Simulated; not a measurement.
Crystal: NiO2.

```
CELL_PARAMETERS angstrom
2.43770 -1.40705 0.00000
2.43770 1.40705 0.00000
-1.60732 0.00000 4.52531
ATOMIC_POSITIONS crystal
Ni 0.00000 0.00000 0.00000
O 0.26200 0.26200 0.76900
O 0.73800 0.73800 0.23100
```

Base run:

- Program: an electronic-structure code
- Functional: PBEsol
- Potentials or basis: all-electron LAPW, scalar-relativistic
- Cutoff: 417 eV (chosen from the basis error)
- Basis error allowed: 0.002 eV/atom
- k mesh: 11 × 11 × 6
- Occupations: fermi-dirac, width 0.05 eV
- Spin: collinear spin, ferromagnetic start
- Starting moments: [1.0, 0.0, 0.0] μB
- Hubbard terms: Ni d U = 6 eV

Its results: band gap on the k mesh 0.25 eV, indirect (least direct gap 0.69 eV); pressure -14.2 GPa; net moment 0.00 μB per cell; largest force 1.797 eV/Å.

Task: The run is repeated on the same cell with these changes: hubbard terms from Ni d U = 6 eV to Ni d U = 4 eV. What comes out?

Result: Band gap on the k mesh 1.04 eV, indirect (least direct gap 1.32 eV); pressure -16.8 GPa; net moment 0.00 μB per cell; largest force 1.996 eV/Å.

Caveats: the magnetic state may not be the lowest; U is the effective U less J, on atomic orbitals that reach past the spheres; an odd mesh through Γ misses points on the zone boundary, where band edges often lie; forces of over 1 eV/Å show positions far from the minimum, so gaps and moduli don't describe the material at rest; the starting moments weren't kept.

Of two timed runs behind this (inputs of 3 atoms), the shorter took 29 s of wall time and the longer 41 s, on 4 threads of AMD EPYC 9R45 (Zen 5). Launch command: `dft run input.yaml --threads 4 --pin off --max-ram 12288MiB --backend cpu --events-out ev --progress --plain --runs-dir out`. The hosts were shared with other jobs. The program was a development build.
